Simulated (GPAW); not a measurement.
# Te2Mo (P6_3/mmc) in GPAW: settings compared

Aim: see how the results for Te2Mo move with the level of theory and the settings. Levels: rSCAN, PBE+D3(BJ), PBE. Tasks: relaxation of cell and atoms, single point.

Everything below comes from runs of GPAW 26.7.0. Logs are shortened: lines on timing, memory, paths and dates and some standing lists are left out, and cuts for length are marked. The log counts tension as positive stress, the text compression.

### Step 1. The structure

It takes space group P6_3/mmc (No. 194, hexagonal). The conventional cell has a = 3.518 Å, b = 3.518 Å, c = 13.974 Å, α = 90.00°, β = 90.00°, γ = 120.00°. Te (site symmetry 3m) has 3 Mo at 2.72 Å as nearest neighbours. Around Mo (site symmetry -6m2) lie 6 Te at 2.72 Å.

### Step 2. Relaxation of cell and atoms, rSCAN

run.py reads:

```python
from ase import Atoms
from ase.filters import FrechetCellFilter
from ase.io import write
from ase.optimize import BFGS
from gpaw import GPAW, PW

atoms = Atoms(['Te', 'Te', 'Te', 'Te', 'Mo', 'Mo'],
              cell=[[3.5182, 0.0, 0.0],
                    [-1.7591, 3.0468505756, 0.0],
                    [0.0, 0.0, 13.9736]],
              scaled_positions=[[0.6666666667, 0.3333333333, 0.379],
                                [0.3333333333, 0.6666666667, 0.879],
                                [0.6666666667, 0.3333333333, 0.121],
                                [0.3333333333, 0.6666666667, 0.621],
                                [0.6666666667, 0.3333333333, 0.75],
                                [0.3333333333, 0.6666666667, 0.25]],
              pbc=True)

calc = GPAW(mode=PW(600),
            xc='MGGA_X_RSCAN+MGGA_C_RSCAN',
            kpts={'size': (5, 5, 2), 'gamma': True},
            occupations={'name': 'fermi-dirac', 'width': 0.05},
            nbands=46,
            convergence={'density': 1e-06, 'energy': 1e-06, 'eigenstates': 1e-10},
            maxiter=150,
            txt='gpaw.txt')
atoms.calc = calc
opt = BFGS(FrechetCellFilter(atoms), trajectory='relax.traj', logfile='-')
done = opt.run(fmax=0.02, steps=100)
calc.write('gs.gpw')
write('result.traj', atoms)
print('Converged:', done)
print('Cell:', atoms.cell.cellpar().round(4))
print('Volume:', round(atoms.get_volume(), 4))
print(atoms.get_scaled_positions().round(5))
```

Potentials or basis: GPAW PAW data sets (gpaw-data 1.2.1), pw.

Run with:

```
$ OMP_NUM_THREADS=1 python run.py
```

gpaw.txt:

```text
__  _  _
 | _ |_)|_||  |
 |__||  | ||/\| - 26.7.0

Input parameters:
  mode=PW(ecut=600.0),
  convergence={'density': 1e-06, 'energy': 1e-06, 'eigenstates': 1e-10},
  kpts=MonkhorstPack(size=(5, 5, 2), gamma=True),
  maxiter=150,
  nbands=46,
  occupations=Occupations(name='fermi-dirac', width=0.05),
  xc=XC(name='MGGA_X_RSCAN+MGGA_C_RSCAN')

Diagonalizing LCAO Hamiltonian
Converting LCAO to pw mode

        Te

           Mo

        Te

           Te

        Mo

           Te

Atoms  # Å, Bohr magnetons
|   | symbol |         x |        y |         z |    initial magnetic moments |
|---|--------|-----------|----------|-----------|-----------------------------|
| 0 |     Te |  1.759100 | 1.015617 |  5.295994 | ( 0.0000,  0.0000,  0.0000) |
| 1 |     Te | -0.000000 | 2.031234 | 12.282794 | ( 0.0000,  0.0000,  0.0000) |
| 2 |     Te |  1.759100 | 1.015617 |  1.690806 | ( 0.0000,  0.0000,  0.0000) |
| 3 |     Te | -0.000000 | 2.031234 |  8.677606 | ( 0.0000,  0.0000,  0.0000) |
| 4 |     Mo |  1.759100 | 1.015617 | 10.480200 | ( 0.0000,  0.0000,  0.0000) |
| 5 |     Mo | -0.000000 | 2.031234 |  3.493400 | ( 0.0000,  0.0000,  0.0000) |

Unit cell  # Å
| periodic |         x |        y |         z |   lengths |     angles |
|----------|-----------|----------|-----------|-----------|------------|
|      yes |  3.518200 | 0.000000 |  0.000000 |  3.518200 |  90.000000 |
|      yes | -1.759100 | 3.046851 |  0.000000 |  3.518200 |  90.000000 |
|      yes |  0.000000 | 0.000000 | 13.973600 | 13.973600 | 120.000000 |

Number of symmetries: 12
Symmetry operations  # r_c * U_cc + t_c -> r_c
|    | kind |            matrix            |
|----|------|------------------------------|
|  0 |  σ   |  1, 1, 0,  0,-1, 0,  0, 0, 1 |
|  1 |  S6  |  1, 1, 0, -1, 0, 0,  0, 0,-1 |
|  2 |  E   |  1, 0, 0,  0, 1, 0,  0, 0, 1 |
|  3 |  C2  |  1, 0, 0, -1,-1, 0,  0, 0,-1 |
|  4 |  C2  |  0, 1, 0,  1, 0, 0,  0, 0,-1 |
|  5 |  C3  |  0, 1, 0, -1,-1, 0,  0, 0, 1 |
|  6 |  S6  |  0,-1, 0,  1, 1, 0,  0, 0,-1 |
|  7 |  σ   |  0,-1, 0, -1, 0, 0,  0, 0, 1 |
|  8 |  σ   | -1, 0, 0,  1, 1, 0,  0, 0, 1 |
|  9 |  i   | -1, 0, 0,  0,-1, 0,  0, 0,-1 |
| 10 |  C3  | -1,-1, 0,  1, 0, 0,  0, 0, 1 |
| 11 |  C2  | -1,-1, 0,  0, 1, 0,  0, 0,-1 |
[... 492 lines left out ...]
Atoms  # Å, Bohr magnetons
|   | symbol |         x |        y |         z |    initial magnetic moments |
|---|--------|-----------|----------|-----------|-----------------------------|
| 0 |     Te |  1.781956 | 1.028813 |  5.293241 | ( 0.0000,  0.0000,  0.0000) |
| 1 |     Te | -0.000000 | 2.057626 | 12.330817 | ( 0.0000,  0.0000,  0.0000) |
| 2 |     Te |  1.781956 | 1.028813 |  1.744334 | ( 0.0000,  0.0000,  0.0000) |
| 3 |     Te | -0.000000 | 2.057626 |  8.781910 | ( 0.0000,  0.0000,  0.0000) |
| 4 |     Mo |  1.781956 | 1.028813 | 10.556363 | ( 0.0000,  0.0000,  0.0000) |
| 5 |     Mo | -0.000000 | 2.057626 |  3.518789 | ( 0.0000,  0.0000,  0.0000) |

Unit cell  # Å
| periodic |         x |        y |         z |   lengths |     angles |
|----------|-----------|----------|-----------|-----------|------------|
|      yes |  3.563913 | 0.000000 | -0.000000 |  3.563913 |  90.000000 |
|      yes | -1.781956 | 3.086439 |  0.000000 |  3.563913 |  90.000000 |
|      yes | -0.000000 | 0.000000 | 14.075151 | 14.075151 | 120.000000 |

Number of symmetries: 12
Symmetry operations  # r_c * U_cc + t_c -> r_c
|    | kind |            matrix            |
|----|------|------------------------------|
|  0 |  σ   |  1, 1, 0,  0,-1, 0,  0, 0, 1 |
|  1 |  S6  |  1, 1, 0, -1, 0, 0,  0, 0,-1 |
|  2 |  E   |  1, 0, 0,  0, 1, 0,  0, 0, 1 |
|  3 |  C2  |  1, 0, 0, -1,-1, 0,  0, 0,-1 |
|  4 |  C2  |  0, 1, 0,  1, 0, 0,  0, 0,-1 |
|  5 |  C3  |  0, 1, 0, -1,-1, 0,  0, 0, 1 |
|  6 |  S6  |  0,-1, 0,  1, 1, 0,  0, 0,-1 |
|  7 |  σ   |  0,-1, 0, -1, 0, 0,  0, 0, 1 |
|  8 |  σ   | -1, 0, 0,  1, 1, 0,  0, 0, 1 |
|  9 |  i   | -1, 0, 0,  0,-1, 0,  0, 0,-1 |
| 10 |  C3  | -1,-1, 0,  1, 0, 0,  0, 0, 1 |
| 11 |  C2  | -1,-1, 0,  0, 1, 0,  0, 0,-1 |
[... 230 lines left out ...]
[... 45 lines left out ...]
|  0.00000 |  0.00000 | -0.04628 |  # Te   3
|  0.00000 |  0.00000 |  0.00001 |  # Mo   4
| -0.00000 | -0.00000 | -0.00001 |  # Mo   5
[... 240 lines left out ...]
Gap: 0.832 eV
Transition (v -> c):
  (s=0, k=0, n=25, [0.00, 0.00, 0.00]) -> (s=0, k=4, n=26, [0.40, -0.20, 0.00])
Direct/indirect transitions are different
Direct gap: 1.382 eV
Transition at: (s=0, k=8, n=25, [0.40, 0.40, 0.00])

Stress tensor  # eV/Ang^3
|        x |         y |         z |
|----------|-----------|-----------|
| 0.003789 |  0.000000 |  0.000000 |
| 0.000000 |  0.003789 | -0.000000 |
| 0.000000 | -0.000000 | -0.004066 |

Forces  # eV/Ang
|        x |        y |        z |
|----------|----------|----------|
|  0.00000 | -0.00000 | -0.04541 |  # Te   0
|  0.00000 | -0.00000 | -0.04538 |  # Te   1
| -0.00000 |  0.00000 |  0.04538 |  # Te   2
|  0.00000 |  0.00000 |  0.04541 |  # Te   3
| -0.00000 | -0.00000 | -0.00003 |  # Mo   4
|  0.00000 | -0.00000 |  0.00003 |  # Mo   5
[... 279 lines left out ...]
Atoms  # Å, Bohr magnetons
|   | symbol |         x |        y |         z |    initial magnetic moments |
|---|--------|-----------|----------|-----------|-----------------------------|
| 0 |     Te |  1.784730 | 1.030415 |  5.347672 | ( 0.0000,  0.0000,  0.0000) |
| 1 |     Te | -0.000000 | 2.060829 | 12.467021 | ( 0.0000,  0.0000,  0.0000) |
| 2 |     Te |  1.784730 | 1.030415 |  1.771683 | ( 0.0000,  0.0000,  0.0000) |
| 3 |     Te | -0.000000 | 2.060829 |  8.891032 | ( 0.0000,  0.0000,  0.0000) |
| 4 |     Mo |  1.784730 | 1.030415 | 10.679032 | ( 0.0000,  0.0000,  0.0000) |
| 5 |     Mo | -0.000000 | 2.060829 |  3.559672 | ( 0.0000,  0.0000,  0.0000) |

Unit cell  # Å
| periodic |         x |        y |         z |   lengths |     angles |
|----------|-----------|----------|-----------|-----------|------------|
|      yes |  3.569461 | 0.000000 | -0.000000 |  3.569461 |  90.000000 |
|      yes | -1.784730 | 3.091244 |  0.000000 |  3.569461 |  90.000000 |
|      yes |  0.000000 | 0.000000 | 14.238705 | 14.238705 | 120.000000 |

Number of symmetries: 12
Symmetry operations  # r_c * U_cc + t_c -> r_c
|    | kind |            matrix            |
|----|------|------------------------------|
|  0 |  σ   |  1, 1, 0,  0,-1, 0,  0, 0, 1 |
|  1 |  S6  |  1, 1, 0, -1, 0, 0,  0, 0,-1 |
|  2 |  E   |  1, 0, 0,  0, 1, 0,  0, 0, 1 |
|  3 |  C2  |  1, 0, 0, -1,-1, 0,  0, 0,-1 |
|  4 |  C2  |  0, 1, 0,  1, 0, 0,  0, 0,-1 |
|  5 |  C3  |  0, 1, 0, -1,-1, 0,  0, 0, 1 |
|  6 |  S6  |  0,-1, 0,  1, 1, 0,  0, 0,-1 |
|  7 |  σ   |  0,-1, 0, -1, 0, 0,  0, 0, 1 |
|  8 |  σ   | -1, 0, 0,  1, 1, 0,  0, 0, 1 |
|  9 |  i   | -1, 0, 0,  0,-1, 0,  0, 0,-1 |
| 10 |  C3  | -1,-1, 0,  1, 0, 0,  0, 0, 1 |
| 11 |  C2  | -1,-1, 0,  0, 1, 0,  0, 0,-1 |
[... 493 lines left out ...]
Atoms  # Å, Bohr magnetons
|   | symbol |         x |        y |         z |    initial magnetic moments |
|---|--------|-----------|----------|-----------|-----------------------------|
| 0 |     Te |  1.778719 | 1.026944 |  5.423823 | ( 0.0000,  0.0000,  0.0000) |
| 1 |     Te | -0.000000 | 2.053888 | 12.682041 | ( 0.0000,  0.0000,  0.0000) |
| 2 |     Te |  1.778719 | 1.026944 |  1.834391 | ( 0.0000,  0.0000,  0.0000) |
| 3 |     Te | -0.000000 | 2.053888 |  9.092609 | ( 0.0000,  0.0000,  0.0000) |
| 4 |     Mo |  1.778719 | 1.026944 | 10.887325 | ( 0.0000,  0.0000,  0.0000) |
| 5 |     Mo | -0.000000 | 2.053888 |  3.629107 | ( 0.0000,  0.0000,  0.0000) |

Unit cell  # Å
| periodic |         x |        y |         z |   lengths |     angles |
|----------|-----------|----------|-----------|-----------|------------|
|      yes |  3.557438 | 0.000000 | -0.000000 |  3.557438 |  90.000000 |
|      yes | -1.778719 | 3.080832 |  0.000000 |  3.557438 |  90.000000 |
|      yes |  0.000000 | 0.000000 | 14.516432 | 14.516432 | 120.000000 |

Number of symmetries: 12
Symmetry operations  # r_c * U_cc + t_c -> r_c
|    | kind |            matrix            |
|----|------|------------------------------|
|  0 |  σ   |  1, 1, 0,  0,-1, 0,  0, 0, 1 |
|  1 |  S6  |  1, 1, 0, -1, 0, 0,  0, 0,-1 |
|  2 |  E   |  1, 0, 0,  0, 1, 0,  0, 0, 1 |
|  3 |  C2  |  1, 0, 0, -1,-1, 0,  0, 0,-1 |
|  4 |  C2  |  0, 1, 0,  1, 0, 0,  0, 0,-1 |
|  5 |  C3  |  0, 1, 0, -1,-1, 0,  0, 0, 1 |
|  6 |  S6  |  0,-1, 0,  1, 1, 0,  0, 0,-1 |
|  7 |  σ   |  0,-1, 0, -1, 0, 0,  0, 0, 1 |
|  8 |  σ   | -1, 0, 0,  1, 1, 0,  0, 0, 1 |
|  9 |  i   | -1, 0, 0,  0,-1, 0,  0, 0,-1 |
| 10 |  C3  | -1,-1, 0,  1, 0, 0,  0, 0, 1 |
| 11 |  C2  | -1,-1, 0,  0, 1, 0,  0, 0,-1 |
[... 732 lines left out ...]
Forces  # eV/Ang
|        x |        y |        z |
|----------|----------|----------|
|  0.00000 | -0.00000 | -0.00850 |  # Te   0
| -0.00000 |  0.00000 | -0.00858 |  # Te   1
|  0.00000 | -0.00000 |  0.00858 |  # Te   2
|  0.00000 |  0.00000 |  0.00850 |  # Te   3
|  0.00000 | -0.00000 |  0.00008 |  # Mo   4
| -0.00000 |  0.00000 | -0.00008 |  # Mo   5

# Writing to gs.gpw (mode='')
```

Run time: 20 min. Hardware: 1 thread of AMD EPYC 9R14 (Zen 4), shared host; peak memory 1.9 GiB.

Results:

```
Free energy                            : -230.2821 eV
Relaxed volume                         : 26.73 Å³/atom
Relaxed cell                           : a = 3.554 Å, b = 3.554 Å, c = 14.661 Å, α = 90.00°, β = 90.00°, γ = 120.00°
Space group after relaxing (to 0.05 Å) : P6_3/mmc (No. 194)
Energy gained by relaxing              : 10.3 meV/atom
Ionic steps                            : 11
Pressure after relaxing                : 0.0 GPa
Largest force after relaxing           : 0.009 eV/Å
Band gap on the k mesh                 : 1.02 eV, indirect (least direct gap 1.44 eV)
```

Forces on the atoms (eV/Å):
```
Te   0.000  0.000 -0.008
Te   0.000  0.000 -0.009
Te   0.000  0.000  0.009
Te   0.000  0.000  0.008
Mo   0.000  0.000  0.000
Mo   0.000  0.000  0.000
```

The path:
```tsv
step	energy change (eV)	largest force (eV/Å)	pressure (GPa)	volume (Å³)
1	0.0000	0.1542	1.51	149.79
2	-0.0039	0.1410	1.47	150.04
3	-0.0397	0.0632	0.60	154.82
4	-0.0410	0.0463	0.42	155.24
5	-0.0440	0.0454	-0.19	156.34
6	-0.0449	0.0727	-0.31	156.54
7	-0.0481	0.1339	-0.56	157.11
8	-0.0524	0.1645	-0.66	157.88
9	-0.0583	0.1376	-0.51	159.10
10	-0.0616	0.0558	-0.18	160.10
11	-0.0620	0.0086	-0.03	160.39
```

Final structure:
```xyz
6
Lattice="3.5542 0.0000 0.0000 -1.7771 3.0780 0.0000 0.0000 0.0000 14.6613" Properties=species:S:1:pos:R:3 pbc="T T T"
Te    1.7771    1.0260    5.4529
Te    0.0000    2.0520   12.7836
Te    1.7771    1.0260    1.8777
Te    0.0000    2.0520    9.2084
Mo    1.7771    1.0260   10.9960
Mo    0.0000    2.0520    3.6653
```

Caveat: the k mesh is coarse; the real-space grid changes only in steps as the cell moves; the PAW data sets were made with another functional, which shifts forces and pressure a little; spin-orbit coupling is left out, which moves the levels of the heavy elements; an odd mesh through Γ misses points on the zone boundary, where band edges often lie.

(Continued in part 2 of 2.)
